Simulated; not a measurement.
Al₂O₃, space group R3m, a conversion between chain and input file

Program: an electronic-structure code, Python API.

Typed at the interpreter:
```pycon
>>> from pathlib import Path
>>> import dft as az
>>> K_LENGTH = 16
>>> system = (
...     az.Lattice.of((1.50084325, 0.86651225, 5.76671378), (-1.50084325, 0.86651225, 5.76671378), (0.0, -1.73302451, 5.76671378))
...     .atom("Al", (0.80706128, 0.80706128, 0.80706128))
...     .atom("Al", (0.30673961, 0.30673961, 0.30673961))
...     .atom("O", (0.97182741, 0.97182741, 0.97182741))
...     .atom("O", (0.41787587, 0.41787587, 0.41787587))
...     .atom("O", (0.19349481, 0.19349481, 0.19349481))
... )
>>> job = (
...     system.calculation()
...     .pseudopotentials("paw")
...     .kpoints(length=K_LENGTH)
...     .occupations(az.OccupationsMethod.FIXED)
...     .functional(az.Functional.R2SCAN)
...     .phonons("fd", supercell=2, temperatures=(0, 800, 100))
... )
>>> Path("written.yaml").write_text(job.to_yaml())
744
>>> back = az.Calculation.from_yaml("written.yaml")
>>> print(back.to_python())
(
    az.Lattice.of(((1.50084325, 0.86651225, 5.76671378), (-1.50084325, 0.86651225, 5.76671378), (0.0, -1.73302451, 5.76671378)))
    .atom("Al", (0.80706128, 0.80706128, 0.80706128))
    .atom("Al", (0.30673961, 0.30673961, 0.30673961))
    .atom("O", (0.97182741, 0.97182741, 0.97182741))
    .atom("O", (0.41787587, 0.41787587, 0.41787587))
    .atom("O", (0.19349481, 0.19349481, 0.19349481))
    .calculation()
    .kpoints(6, 6, 6)
    .functional("r2scan")
    .pseudopotentials(kind="paw")
    .occupations(method="fixed")
    .phonons(method="fd", supercell=(2, 2, 2), temperatures=(0.0, 800.0, 100.0))
)
>>> print("same input:", back.to_yaml() == job.to_yaml())
same input: True
```

`written.yaml`, as written:
```yaml
crystal:
  lattice:
    - [1.50084325, 0.86651225, 5.76671378]
    - [-1.50084325, 0.86651225, 5.76671378]
    - [0.0, -1.73302451, 5.76671378]
  atoms:
    - { symbol: Al, position: [0.80706128, 0.80706128, 0.80706128] }
    - { symbol: Al, position: [0.30673961, 0.30673961, 0.30673961] }
    - { symbol: O, position: [0.97182741, 0.97182741, 0.97182741] }
    - { symbol: O, position: [0.41787587, 0.41787587, 0.41787587] }
    - { symbol: O, position: [0.19349481, 0.19349481, 0.19349481] }
kpoints:
  mp_grid:
    grid: [6, 6, 6]
hamiltonian:
  xc: r2scan
  pseudopotentials:
    kind: paw
scf:
  occupations:
    method: fixed
phonons:
  method: fd
  supercell: [2, 2, 2]
  temperatures:
    t_min: 0.0
    t_max: 800.0
    t_step: 100.0
```

The input is only written out: it wasn't run, and its settings aren't tested. The structure comes from a database and needn't be a stable phase.

Timing: the run behind this (5 atoms in its input) took 0.5 s of wall time on one thread of Intel Xeon Platinum 8488C (Sapphire Rapids). The host was shared, and the program was a development build.
